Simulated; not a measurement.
This script for the program, Python API starts 4 runs on RuPbO3, space group Pm-3m. What input does the engine get in each?

`rupbo3_plus_u.py`
```python
"""DFT+U scan for RuPbO3."""

import dft as az
import numpy as np

FUNCTIONAL = "LDA"
CUTOFF_EV = 450
K_DENSITY = 3.1
OCCUPATIONS = "Fermi-Dirac"


def count_gap(report):
    # lowest empty less highest filled band, counting bands; zero where they overlap
    return max(report.get("gap_by_band_count_ev") or 0.0, 0.0)

crystal = (
    az.Lattice.from_parameters(4.000143, 4.000143, 4.000143, alpha=90.0, beta=90.0, gamma=90.0)
    .atom("Ru", (0.0, 0.0, 0.0))
    .atom("Pb", (0.5, 0.5, 0.5))
    .atom("O", (0.0, 0.0, 0.5))
    .atom("O", (0.0, 0.5, 0.0))
    .atom("O", (0.5, 0.0, 0.0))
)

setup = (
    crystal.calculation()
    .functional(FUNCTIONAL)
    .basis(CUTOFF_EV)
    .kpoints(density=K_DENSITY)
    .occupations(OCCUPATIONS)
    .band_table()
)
rows = []
for u in [2.0, 4.0, 6.0, 8.0]:
    report = setup.hubbard("Ru", "d", u_eff=u).run(threads=1, pin="off").report
    shell = report["hubbard"]["n_scf"]
    rows.append((u, count_gap(report), sum(shell) / len(shell), report["n_iterations"]))
print("      U_eff eV  gap by band count eV  Ru d occupation (projector)      iterations")
for row in rows:
    print(f"{str(row[0]):>14s}  {row[1]:20.3f}  {row[2]:27.4f}  {row[3]:14d}")
```

Run 1:
```yaml
crystal:
  lattice:
    a: 4.000143
    b: 4.000143
    c: 4.000143
    alpha: 90.0
    beta: 90.0
    gamma: 90.0
  atoms:
    - { symbol: Ru, position: [0.0, 0.0, 0.0] }
    - { symbol: Pb, position: [0.5, 0.5, 0.5] }
    - { symbol: O, position: [0.0, 0.0, 0.5] }
    - { symbol: O, position: [0.0, 0.5, 0.0] }
    - { symbol: O, position: [0.5, 0.0, 0.0] }
basis:
  ecutwfc: 450.0
kpoints:
  mp_grid:
    kspacing: 0.3225806451612903
hamiltonian:
  xc: lda
  hubbard:
    - { species: Ru, l: d, u_eff: 2.0 }
scf:
  occupations:
    method: fermi_dirac
output:
  eigenvalues: true
```

Run 2, against run 1:
```diff
-    - { species: Ru, l: d, u_eff: 2.0 }
+    - { species: Ru, l: d, u_eff: 4.0 }
```

Run 3, against run 1:
```diff
-    - { species: Ru, l: d, u_eff: 2.0 }
+    - { species: Ru, l: d, u_eff: 6.0 }
```

Run 4, against run 1:
```diff
-    - { species: Ru, l: d, u_eff: 2.0 }
+    - { species: Ru, l: d, u_eff: 8.0 }
```

```console
$ python rupbo3_plus_u.py
      U_eff eV  gap by band count eV  Ru d occupation (projector)      iterations
           2.0                 0.000                       6.3990               9
           4.0                 0.000                       6.4326               9
           6.0                 0.000                       6.4665               9
           8.0                 0.000                       6.4992              10
```

Reading the output:
- The run is spin-unpolarised.
- For a metal this k-point mesh is coarse: on a finer one energies can move by several to tens of meV an atom and pressures by half a GPa or more, differences at one mesh by less.
- A gap by band count of zero or less means overlapping bands, a metal.
- A Hubbard U without spin forces both spins into the same orbitals, which can open a gap or pick a state that a spin-polarised run wouldn't.
- The structure comes from a database of computed cells and needn't be a stable or known phase.
- Gaps and levels are Kohn-Sham values on a finite set of k-points, without spin-orbit coupling.
- Shell occupations and the effect of U depend on the projectors; a run with no .spin step is spin-unpolarised, and each U may end in a state that isn't the lowest.
- Hardware and time: 8.3 s on 1 thread of Arm Neoverse V1, with other jobs on the host, peak memory 0.4 GiB.
